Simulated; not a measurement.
GaP, 4 atoms in the cell. It takes space group P6_3mc (No. 186, hexagonal). The conventional cell has a = 3.842 Å, b = 3.842 Å, c = 6.333 Å, α = 90.00°, β = 90.00°, γ = 120.00°. Ga (site symmetry 3m) has 4 P at 2.36 to 2.37 Å as nearest neighbours. Around P (site symmetry 3m) lie 4 Ga at 2.36 to 2.37 Å. Measurements of this composition are mostly on another form, of space group No. 216.

| Quantity | Value |
| --- | --- |
| Program | unnamed code |
| Task | elastic constants |
| Functional | r2SCAN |
| Potentials or basis | built-in PAW |
| Cutoff | 500 eV (not typed: the program's choice for these potentials) |
| k mesh | 7 × 7 × 4 |
| Occupations | fixed |
| Spin | no spin polarisation |
| Atoms under strain | clamped |

Potentials or basis: built-in PAW.

Command:

```console
$ dft run input.yaml --threads 2 --pin off --max-ram 5120MiB --backend cpu --events-out ev --progress --plain --runs-dir out
```

Hardware: 2 threads of Arm Neoverse V2 (shared host).

**Question.** Estimate the wall time of this run.

**Answer.** It took 68 s on 2 threads of Arm Neoverse V2, on a shared host, peak memory 0.52 GiB. Counts: scf iterations 62, plane waves 2033, k points 24, bands 22.
